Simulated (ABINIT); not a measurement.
An input for ABINIT 10.8.3 (patched build) (LiBr):

The input run.abi:

```
pp_dirpath "./"
pseudos "Br.upf, Li.upf"

acell 5.5013 5.5013 5.5013 Angstrom
angdeg 90.0 90.0 90.0
spgroup 225
brvltt 0
chkprim 0
ntypat 2
znucl 35 3
natom 8
natrd 2
typat 1 2
xred
     0.5000000000     0.0000000000     0.0000000000
     0.0000000000     0.0000000000     0.0000000000

ecut 33 eV

kptopt 1
ngkpt 1 1 1
nshiftk 1
shiftk 0.0 0.0 0.0

ixc 42
fockdownsampling 2 2 2

nband 22
occopt 1

nstep 75
diemac 6.0
toldfe 1.0e-7

iomode 3
prtwf 0
prtden 0
prteig 0
prtebands 0
enunit 1
prtvol 2
```

Potentials or basis: PseudoDojo NC SR PBE v0.4.1 standard.

Launch:

```sh
$ abinit run.abi > log 2>&1
```

Task: What does the program do with it?

Result: The run stopped without a result. It printed:

run.abo:

```text
.Version 10.8.3 of ABINIT
--- !ERROR
message: |
    The downsampling    2   2   2 of kptrlatt    1   0   0   0   1   0   0   0   1 does not leave the lattice that it names.
    Action: choose numbers that divide the grid; where the centred form of a negative number takes an axis, leave an even count
    of layers there, or one; with a zero, use a diagonal kptrlatt (ngkpt).
...
```

The PBE0-1/3 single point behind this (8 atoms in its input) lasted 0.13 s of wall time on one thread of AMD EPYC 9B45 (Zen 5). The host was shared with other jobs.
